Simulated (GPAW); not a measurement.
The system is Y.

```
CELL_PARAMETERS angstrom
3.64740 0.00000 0.00000
-1.82370 3.15874 0.00000
0.00000 0.00000 5.73060
ATOMIC_POSITIONS crystal
Y 0.66667 0.33333 0.75000
Y 0.33333 0.66667 0.25000
```

* Program: GPAW 26.7.0
* Task: relaxation of cell and atoms
* Functional: OLYP
* Potentials or basis: PAW data sets generated in the run's folder for this functional
* Cutoff: 600 eV
* Basis: pw
* k mesh: 6 × 6 × 4
* Occupations: fermi-dirac, width 0.05 eV
* Spin: no spin polarisation

At the start: pressure 0.6 GPa; volume 33.01 Å³/atom.

Problem. Where does the relaxation end?

Solution. Over 5 steps the energy falls by 2.9 meV/atom and the volume is 33.55 Å³/atom (+1.6 %); space group P6_3/mmc (No. 194, to 0.05 Å).

The path:
```
step  energy change (eV)  largest force (eV/Å)  pressure (GPa)  volume (Å³)
   1              0.0000                0.0000            0.65        66.02
   2             -0.0013                0.0000            0.53        66.21
   3             -0.0053                0.0000           -0.10        67.27
   4             -0.0054                0.0000           -0.10        67.27
   5             -0.0059                0.0000           -0.01        67.10
```

Final structure:
```cif
data_structure
_symmetry_space_group_name_H-M 'P 1'
_symmetry_Int_Tables_number 1
_cell_length_a 3.6859
_cell_length_b 3.6859
_cell_length_c 5.7034
_cell_angle_alpha 90.000
_cell_angle_beta 90.000
_cell_angle_gamma 120.000
_cell_volume 67.10
loop_
_atom_site_label
_atom_site_type_symbol
_atom_site_fract_x
_atom_site_fract_y
_atom_site_fract_z
_atom_site_occupancy
Y1 Y 0.66667 0.33333 0.75000 1
Y2 Y 0.33333 0.66667 0.25000 1
```

Caveat: the real-space grid changes only in steps as the cell moves.

Run time: the OLYP cell relaxation behind this (2 atoms in its input) needed 74 s on one thread of Intel Xeon 6975P-C (Granite Rapids). The host was shared, so the time is rough.
